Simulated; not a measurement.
# Convergence of YbTl

```xyz
2
Lattice="3.8260 0.0000 0.0000 0.0000 3.8260 0.0000 0.0000 0.0000 3.8260" Properties=species:S:1:pos:R:3 pbc="T T T"
Yb    1.9130    1.9130    1.9130
Tl    0.0000    0.0000    0.0000
```

Atoms are numbered in the order listed.

The cell is COD entry 1527557, as deposited and not checked against the literature; nothing was relaxed.

Where the f shell is localised, expect the real compound to differ from this run without U.

No spin–orbit coupling, which matters for the heavy atoms here.

The calculation used an electronic-structure code, DFT, PBE, all-electron LAPW, scalar-relativistic.

Numerical set-up: a Γ-centred 10×10×10 k mesh, Fermi–Dirac smearing of 0.05 eV, basis error target 0.5 meV/atom, no spin polarisation. One setting is then changed at a time.

| k mesh | free energy less the base's (meV/atom) | P (GPa) | cutoff chosen (eV) |
| --- | --- | --- | --- |
| 10×10×10 (base) | 0.0 | ? | 226 |
| 3×3×3 | 2.9 | -0.38 | 226 |
| 5×5×5 | 38.7 | 1.63 | 226 |
| 8×8×8 | 2.7 | 0.83 | 226 |
| 14×14×14 | 1.1 | ? | 226 |

Q: Give the missing entry: row "10×10×10 (base)", column "P (GPa)".

A: 1.00.

Q: Fill in "P (GPa)" for the row "14×14×14".

A: 0.92.

Time and hardware: 5 timed runs behind this (inputs of 2 atoms) needed 7.5 to 93 s of wall time each (median 30 s), on one thread (processor not recorded). The program was a development build.
